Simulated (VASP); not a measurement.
Input of a VASP 6.6.1 run:

Contents of INCAR:

```
SYSTEM = CuO
  ALGO = Normal
  EDIFF = 1E-7
  EDIFFG = -0.005
  ENCUT = 600
  GGA = PE
  IBRION = 2
  ISIF = 3
  ISMEAR = -1
  IVDW = 12
  KPAR = 2
  LASPH = .True.
  LCHARG = .False.
  LREAL = .False.
  LWAVE = .False.
  NELM = 100
  NSW = 40
  PREC = Accurate
  SIGMA = 0.05
```

File KPOINTS:

```
k-points
0
Gamma
  8 8 4
  0 0 0
```

Contents of POSCAR:

```
CuO
1.0
    2.3418500000     -1.7113000000      0.0000000000
    2.3418500000      1.7113000000      0.0000000000
   -0.8500274268      0.0000000000      5.0578693947
Cu O
2 2
Direct
    0.5000000000      0.0000000000      0.5000000000
    0.0000000000      0.5000000000      0.0000000000
    0.4184000000      0.5816000000      0.7500000000
    0.5816000000      0.4184000000      0.2500000000
```

Potentials or basis: VASP PAW PBE potentials, release 64 (Cu, O).

The run is started by

```bash
$ cat potpaw_PBE.64/Cu/POTCAR potpaw_PBE.64/O/POTCAR > POTCAR
$ mpirun -np 2 vasp_std > vasp.out
```

(1) What does it give for the relaxed volume?

(2) Estimate the space group after relaxing (to 0.05 Å).

Results:

(1) 10.90 Å³/atom.

(2) Cccm (No. 66).

Caveat: the run has no spin polarisation; pairwise dispersion overbinds metals, which lowers pressure and volume.

Timing: the PBE+D3(BJ) cell relaxation behind this (4 atoms in its input) took 6.9 min (wall time) on 2 MPI ranks of AMD EPYC 9R45 (Zen 5). The host was shared with other jobs, which can slow a run.
